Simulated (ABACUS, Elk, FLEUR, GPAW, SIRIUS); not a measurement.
## Fitting the PBEsol energy curve of Pt

It takes space group Fm-3m (No. 225, cubic). Conventional cell: a = 3.922 Å, b = 3.922 Å, c = 3.922 Å, α = 90.00°, β = 90.00°, γ = 90.00°. Pt (site symmetry m-3m) has 12 Pt at 2.77 Å as nearest neighbours.

The cell was scaled at fixed shape and fractions and run with SIRIUS, PseudoDojo 0.4.1 PBEsol standard (scalar relativistic), cutoff 1152 eV; PBEsol, k mesh 12 × 12 × 12 on the cell of 1 atom, fermi-dirac occupations of 0.05 eV, no spin polarisation, no spin-orbit coupling. Energies are those that the program minimises, any entropy of the smearing included. For a metal such a mesh isn't converged to the digits shown.

```tsv
V (Å³/atom)	energy over the lowest row (meV/atom)
14.1750	47.79
14.4766	18.76
14.7782	3.37
15.0798	0.00
15.3814	7.24
15.6830	?
15.9846	48.63
```

Problem. Fit the third-order Birch-Murnaghan form, give V0, B0 and B′, and predict the energy left open.

Solution. With y = (V0/V)^(2/3), E = E0 + (9 V0 B0/16) [(y - 1)³ B′ + (y - 1)² (6 - 4y)]. Least squares through the rows shown give V0 = 15.0191 Å³/atom, E0 = -0.22 meV, B0 = 287.3 GPa (1 eV/Å³ = 160.218 GPa) and B′ = 5.28, with a largest miss of 0.01 meV. At V = 15.6830 the form with these constants gives 23.81 meV; the run gave 23.83 meV an atom. Other set-ups at this level, from all their volumes (Å³/atom, GPa): ABACUS, PseudoDojo NC SR 0.4.1 PBEsol standard, plane waves: V0 15.019, B0 287.3; Elk, all-electron APW+lo, large basis: V0 15.048, B0 286; FLEUR, all-electron, FLAPW: V0 15.051, B0 287; GPAW, PAW data sets generated for this functional: V0 15.033, B0 282.9. Measured volume: 15.1 Å³/atom at 300 K (a printed reference work), so the fit lies -0.5 % from it. The runs are for a static lattice.

Wall-clock times, where recorded: PBEsol equation of state in GPAW, 73 s on one thread. Each time covers all that its run computed. The hosts were shared with other jobs, which can slow a run.
